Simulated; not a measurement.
CdSe:

```xyz
2
Lattice="0.0000 3.0703 3.0703 3.0703 0.0000 3.0703 3.0703 3.0703 0.0000" Properties=species:S:1:pos:R:3 pbc="T T T"
Cd    0.0000    0.0000    0.0000
Se    1.5351    1.5351    1.5351
```

Measurements of this composition are mostly on another form, of space group No. 186.

* Program: an electronic-structure code
* Task: relaxation of cell and atoms
* Functional: exchange-only PBE
* Potentials or basis: built-in PAW
* Cutoff: 420 eV (not typed: the program's choice for these potentials)
* k mesh: 8 × 8 × 8
* Occupations: fermi-dirac, width 0.05 eV
* Spin: no spin polarisation

At the start: volume 28.94 Å³/atom.

Question: How do energy, volume and symmetry change on relaxing?

Answer: It ends after 5 steps and the volume is 35.25 Å³/atom (+21.8 %); space group F-43m (No. 216, to 0.05 Å).

The path:
```
step  energy change (eV)  largest force (eV/Å)  volume (Å³)
   1              0.0000                0.0000        57.88
   2             -0.2671                0.0000        66.77
   3             -0.2853                0.0000        69.47
   4             -0.2867                0.0000        70.51
   5             -0.2884                0.0000        70.51
```

Final structure:
```cif
data_structure
_symmetry_space_group_name_H-M 'P 1'
_symmetry_Int_Tables_number 1
_cell_length_a 4.6372
_cell_length_b 4.6372
_cell_length_c 4.6372
_cell_angle_alpha 60.000
_cell_angle_beta 60.000
_cell_angle_gamma 60.000
_cell_volume 70.51
loop_
_atom_site_label
_atom_site_type_symbol
_atom_site_fract_x
_atom_site_fract_y
_atom_site_fract_z
_atom_site_occupancy
Cd1 Cd 0.00000 0.00000 0.00000 1
Se1 Se 0.25000 0.25000 0.25000 1
```

Caveat: the volume moved by over 15 %; the plane-wave basis is chosen anew once the cell has moved, so the energies of steps on either side of that aren't comparable; the PAW data sets come from PBE, with cores solved anew for the run's functional, which leaves a small shift of forces and pressure.

Time and hardware: the run behind this (2 atoms in its input) needed 7.9 s (wall time) on 2 threads of Arm Neoverse V1, with a peak memory of 0.38 GiB. Launch command: `dft run input.yaml --threads 2 --pin off --max-ram 5120MiB --backend cpu --events-out ev --progress --plain --runs-dir out`. The host was shared with other jobs. The program was a development build.
